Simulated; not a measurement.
LaSb: equation of state with PBEsol

The system is LaSb.

```xyz
2
Lattice="0.0000 3.2450 3.2450 3.2450 0.0000 3.2450 3.2450 3.2450 0.0000" Properties=species:S:1:pos:R:3 pbc="T T T"
La    0.0000    0.0000    0.0000
Sb    3.2450    3.2450    3.2450
```

| Quantity | Value |
| --- | --- |
| Program | unnamed code |
| Task | equation of state |
| Functional | PBEsol |
| Potentials or basis | built-in PAW |
| Cutoff | 420 eV |
| Density cutoff | 1680 eV |
| k mesh | 7 × 7 × 7 |
| Occupations | fermi-dirac, width 0.05 eV |
| Spin | no spin polarisation |

The equilibrium volume is 33.60 Å³/atom. The bulk modulus is 58 GPa. The pressure derivative of the bulk modulus is 4.2.

Energy against volume, from the lowest point:
```csv
volume (Å³/atom),energy (meV/atom)
32.120,12.57
32.803,3.46
33.487,0.00
34.170,1.64
34.853,7.85
35.537,18.17
36.220,32.20
```

All runs of the series together: 6.2 s on 2 threads of Intel(R) Xeon(R) 6975P-C (Granite Rapids), with other jobs on the host.

The run has no spin-orbit coupling, so splittings on La, Sb are missing.
